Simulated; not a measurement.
## Point defect: O vacancy in ZrO2

Computed with an electronic-structure code, DFT PBE, scalar-relativistic, plane waves, PAW. Run with 420 eV cutoff, 2×2×2 k-mesh, Gaussian smearing of 0.01 eV, collinear spin in charge +1 alone.

Host crystal, relaxed:

```
Zr O
1.0
     0.00000    2.55791    2.55791
     2.55791    0.00000    2.55791
     2.55791    2.55791    0.00000
Zr O
1 2
Direct
  0.00000 0.00000 0.00000
  0.25000 0.25000 0.25000
  0.75000 0.75000 0.75000
```

Supercell of 24 atoms, rows in host cell vectors: 2 -2 0; 2 0 -2; 2 0 0. Atoms relax at the host's cell from a start displaced at random by 0.05 Å near the defect, so other minima may exist. The cell is small, so energies carry finite-size errors of tenths of an eV. The host's Kohn–Sham gap is 3.32 eV. Atoms are taken from and returned to the elements' standard states. Charged cells are corrected for image charges with the computed static dielectric tensor (mean 48.3) and aligned with the host's potential at far atoms (alignment terms reach 1.26 eV; the program doubts the alignment in some charges, where it is up to 1.26 eV). No band-filling term is added, and the Fermi level counts from the host's valence band top.

Defect: O vacancy set at (0.250, 0.250, 0.250) of the host cell. Before relaxation its nearest neighbours are 4 Zr at 2.21 Å, 6 O at 2.56 Å.

```json
{"charge": "+2", "E_f at the valence band top (eV)": "-0.63", "over the neutral state (eV)": "-5.71", "moment (μB)": "0.00", "largest move (Å)": "0.32", "atoms near the site": "1 O at 2.25 Å, 1 O at 2.26 Å, 1 O at 2.27 Å, 1 Zr at 2.29 Å, 1 Zr at 2.31 Å, 1 Zr at 2.32 Å, 1 Zr at 2.33 Å, 2 O at 2.39 Å, 1 O at 2.40 Å"}
{"charge": "+1", "E_f at the valence band top (eV)": "2.34", "over the neutral state (eV)": "-2.74", "moment (μB)": "1.00", "largest move (Å)": "0.36", "atoms near the site": "1 O at 2.19 Å, 1 Zr at 2.24 Å, 1 Zr at 2.25 Å, 2 Zr at 2.28 Å, 2 O at 2.43 Å, 2 O at 2.44 Å, 1 O at 2.72 Å"}
{"charge": "0", "E_f at the valence band top (eV)": "5.08", "over the neutral state (eV)": "0.00", "moment (μB)": "0.00", "largest move (Å)": "0.34", "atoms near the site": "1 Zr at 2.11 Å, 1 Zr at 2.19 Å, 1 O at 2.24 Å, 2 Zr at 2.24 Å, 2 O at 2.48 Å, 2 O at 2.51 Å"}
```

Among the charges computed the stable one is +2 at the valence band top, changing to 0 at 2.85 eV.

Time and hardware: 6 of the runs behind this (inputs of 2 to 24 atoms) took 0.93 to 69 s of wall time each (median 42 s), on 1 to 4 threads of Arm Neoverse V1 or Intel Xeon 6975P-C (Granite Rapids), where recorded. Of these: PBE single point (24 atoms), 0.93 s on 4 threads; PBE relaxation (3 runs, 23 atoms), 44 to 69 s each on 4 threads. Launch command of the longest: `dft run input.yaml --threads 4 --pin off --max-ram 10240MiB --backend cpu --events-out ev --progress --plain --runs-dir out`. The times give a sense of scale, and aren't a controlled comparison. Some machines were shared, and the program was a development build.
